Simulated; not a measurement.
TiNi:

```
Ni Ti
1.0
     2.73580    0.00000    0.00000
     0.00000    2.73580    0.00000
     0.00000    0.00000    3.58141
Ni Ti
1 1
Direct
  0.00000 0.00000 0.00000
  0.50000 0.50000 0.50000
```

The cell comes from a database or a generator and needn't be the stable form of this composition.

Base run:

| Quantity | Value |
| --- | --- |
| Program | unnamed code |
| Functional | r2SCAN |
| Potentials or basis | all-electron LAPW, scalar-relativistic |
| Cutoff | 269 eV (chosen from the basis error) |
| Basis error allowed | 0.001 eV/atom |
| k mesh | 10 × 10 × 8 |
| Occupations | fermi-dirac, width 0.05 eV |
| Spin | collinear spin, ferromagnetic start |
| Starting moments | [1.0, 1.0] μB |

Its results: pressure -2.7 GPa; net moment 0.54 μB per cell.

Task: The run is repeated on the same cell with these changes: functional from r2SCAN to PBEsol. What comes out?

Result: Pressure -6.3 GPa; net moment 0.00 μB per cell.

Caveats: the starting moments weren't kept (some runs).

Wall time of the runs with 2 atoms in the input: PBEsol band structure, 36 s; r2SCAN band structure, 51 s. They ran on 2 threads of Arm Neoverse V1. Each time covers all that its run computed. The hosts were shared, and the program was a development build.
